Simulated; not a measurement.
**Trial structures of GaAs: starts and ends**

These are results of an electronic-structure code, DFT PBE, scalar-relativistic, plane waves, PAW, not measurements. All cells share a 420 eV cutoff and Γ-centred k meshes spaced at most about 0.3 Å⁻¹ (about 0.25 or finer for metals, 2π included). No spin polarisation in the final relaxations.

Each guess was relaxed in cell and atoms at zero pressure, within the symmetry of its start. All energies are static (0 K, no zero-point motion). Coordination counts As atoms around Ga (those within 1.25 times the shortest such distance or 1.15 times the sum of covalent radii, 1.27 where that leaves under three; the shortest distance is added where it exceeds 1.18 times the sum of covalent radii; a slash parts the counts of unlike sites).

| guess | made from | start group | V start (Å³/atom) | end group | V end (Å³/atom) | coordination at the end | gap on mesh (eV) | E over the lowest end (meV/atom) |
| --- | --- | --- | --- | --- | --- | --- | --- | --- |
| 1 | random cell | I4/mmm | 22.3 | Fm-3m (rock salt) | 19.6 | Ga 6 | 0 | 327 |
| 2 | random cell | P6/mmm | 22.1 | P6/mmm | 19.2 | Ga 2 | 0 | 444 |
| 3 | a Materials Project cell | P6_3mc | 22.7 | P6_3mc (wurtzite) | 23.7 | Ga 4 | 0.18 | 12 |
| 4 | TePb type | Pnma | 22.6 | ? | ? | ? | ? | ? |
| 5 | a cell as deposited in COD | F-43m | 22.6 | F-43m (zinc blende) | 23.7 | Ga 4 | 0.16 | 0 |
| 6 | random cell | R-3m | 20.8 | R-3m | 22.8 | Ga 3/6 from 2.9 Å | 0 | 567 |

Guess 4 as it starts:

```cif
data_structure
_symmetry_space_group_name_H-M 'P 1'
_symmetry_Int_Tables_number 1
_cell_length_a 7.3518
_cell_length_b 4.0206
_cell_length_c 6.1136
_cell_angle_alpha 90.000
_cell_angle_beta 90.000
_cell_angle_gamma 90.000
_cell_volume 180.71
loop_
_atom_site_label
_atom_site_type_symbol
_atom_site_fract_x
_atom_site_fract_y
_atom_site_fract_z
_atom_site_occupancy
Ga1 Ga 0.18989 0.75000 0.62009 1
Ga2 Ga 0.68989 0.75000 0.87991 1
Ga3 Ga 0.31011 0.25000 0.12009 1
Ga4 Ga 0.81011 0.25000 0.37991 1
As1 As 0.04083 0.75000 0.22893 1
As2 As 0.54083 0.75000 0.27107 1
As3 As 0.45917 0.25000 0.72893 1
As4 As 0.95917 0.25000 0.77107 1
```

Q: Predict the end of this guess and its energy over the lowest end.

A: It ends in space group Pnma (No. 62), with a = 7.103 Å, b = 3.739 Å, c = 6.703 Å, 22.3 Å³/atom and no gap. It lies 0.32 eV/atom over the lowest end, above guess 3 and below guess 1. Counting As atoms around Ga, this end has Ga 5 and the lowest (guess 5) has Ga 4.

```cif
data_structure
_symmetry_space_group_name_H-M 'Pnma'
_symmetry_Int_Tables_number 62
_cell_length_a 7.1034
_cell_length_b 3.7394
_cell_length_c 6.7035
_cell_angle_alpha 90.000
_cell_angle_beta 90.000
_cell_angle_gamma 90.000
_cell_volume 178.06
loop_
_atom_site_label
_atom_site_type_symbol
_atom_site_symmetry_multiplicity
_atom_site_Wyckoff_symbol
_atom_site_fract_x
_atom_site_fract_y
_atom_site_fract_z
_atom_site_occupancy
Ga1 Ga 4 c 0.16174 0.75000 0.65416 1
As1 As 4 c 0.11793 0.75000 0.28220 1
```

Formation energies are uncorrected and refer to the elements' standard structures at the same level.

Q: Is the lowest end bound against the elements?

A: Yes: its formation energy is −0.352 eV/atom. Whether it is stable depends on the other phases of the system, which aren't compared here.

The k mesh leaves some 4 meV/atom of noise in the energy of each metallic cell. Kohn–Sham gaps at this level usually fall short of measured ones. The reference form of As is held partly by dispersion forces, which this level lacks. Cells relaxed within their symmetry can be saddle points. Some candidate types were left out of the draw beforehand, so a known form may be missing.

Both tetrahedral ends lie far below the rest and are the only ones with a gap. Gallium and arsenic together supply just enough valence electrons to fill the bonding sp³ orbitals of a fourfold network and leave the antibonding ones empty. Five- or sixfold coordination spreads the same electrons over more, weaker contacts, and the gap closes. Coordination alone doesn't order the metallic ends, though: the P6/mmm cell is the densest yet lies above rock salt, probably because with only two As neighbours per Ga it gives up heteropolar bonds for like-atom contacts.

Wurtzite differs from zinc blende only in stacking, hence the small cost of 12 meV/atom; the modest ionicity of GaAs favours the staggered arrangement, in line with the known ground state. The deposited zinc-blende cell swells from 22.6 to 23.7 Å³/atom, the usual underbinding of PBE, which also helps to narrow the gap. Rock salt and the Pnma end are too close in energy to rank, but rock salt's smaller volume would favour it over Pnma under compression.

Time and hardware: 6 of the runs behind this (PBE cell relaxation; inputs of 2 to 8 atoms) took 26 s to 11 min of wall time each (median 1.8 min), on one thread of Arm Neoverse V2. Launch command: `dft run input.yaml --threads 1 --pin off --max-ram 2560MiB --backend cpu --events-out ev --progress --plain --runs-dir out`. The hosts were shared, and the program was a development build.
